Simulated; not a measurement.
# Could AlCu3 exist in this structure?

Plane-wave DFT with scalar-relativistic PAW potentials. The crystal relaxes under PBE to Pmmn with a = 4.238 Å, b = 5.200 Å, c = 4.539 Å, 12.50 Å³/atom. No spin polarisation. Whether it is the stable form of this composition wasn't checked.

```xyz
8
Lattice="4.2376 0.0000 0.0000 0.0000 5.2004 0.0000 0.0000 0.0000 4.5387" Properties=species:S:1:pos:R:3 pbc="T T T"
Al    0.0000    0.0000    3.0209
Al    2.1188    2.6002    1.5179
Cu    0.0000    2.6002    3.0262
Cu    2.1188    0.0000    1.5126
Cu    0.0000    1.3051    0.7477
Cu    0.0000    3.8953    0.7477
Cu    2.1188    1.2951    3.7910
Cu    2.1188    3.9053    3.7910
```

Problem. Test it against the elements, against displacements at the zone centre and against strain.

Solution.
- Energy over the elements: -0.192 eV/atom (PBE, standard states in the same functional, gases uncorrected)
- Optical modes at Γ: all 21 real, 119 to 316 cm⁻¹ (PBEsol, no gap at this level, so no LO-TO term)
- Least eigenvalue of the elastic tensor: 42 GPa (PBEsol, smearing 0.15 eV on a cell relaxed with it; where the run has no gap this value hangs on mesh and smearing)

It passes all three tests. So it is a local minimum against everything tried and bound against the elements. Modes at other wave vectors, other structures and decomposition into other compounds weren't tested here. The modes and the tensor belong to cells relaxed at their own level (11.96 Å³/atom for the tensor), not to the cell shown; modes and shear constants soften as a cell grows, so the larger cell shown may fail a test that the smaller one passes.

Run times: 7 timed runs behind this needed 0.42 s to 12 min of wall time each (median 5.4 s), on 1 to 4 threads of various Intel Xeon processors (where recorded). Among them: PBE cell relaxation (8 atoms), 3.1 min on 2 threads; PBEsol elastic-constant run (8 atoms), 9.3 min on 4 threads; PBEsol phonon run, 12 min on 4 threads. Each time covers all that its run computed. Some hosts were shared, and the program was a development build.
